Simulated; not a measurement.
**MoS2: the effect of functional**

MoS2, a slab with vacuum:

```
Mo S
1.0
     3.18413    0.00000    0.00000
    -1.59206    2.75753    0.00000
     0.00000    0.00000   17.33460
Mo S
1 2
Direct
  0.00000 0.00000 0.00000
  0.33333 0.66667 0.91051
  0.33333 0.66667 0.08949
```

Alike in all runs:

| Property | Result |
| --- | --- |
| Program | unnamed code |
| Task | band structure |
| Potentials or basis | all-electron LAPW, scalar-relativistic |
| Cutoff | 241 eV (chosen from the basis error) |
| Basis error allowed | 0.002 eV/atom |
| k mesh | 10 × 10 × 2 |
| Occupations | fermi-dirac, width 0.05 eV |
| Spin | no spin polarisation |

Problem. One run gave: gap on the mesh 1.73 eV; largest force 0.15 eV/Å. Which functional did it use?
A. PBEsol
B. r2SCAN
C. LDA

Solution. A.

```tsv
functional	gap on the mesh (eV)	largest force (eV/Å)
PBEsol	1.73	0.15
LDA	1.73	0.39
r2SCAN	1.82	0.02
```

A k mesh can miss the band edges.

Wall-clock times with 3 atoms in the input: r2SCAN band structure, 34 s; PBEsol band structure, 35 s; LDA band structure, 36 s. They ran on 2 threads of AMD EPYC 7R43 (Zen 3). The times give a sense of scale, and aren't a controlled comparison. The hosts were shared with other jobs. The program was a development build.
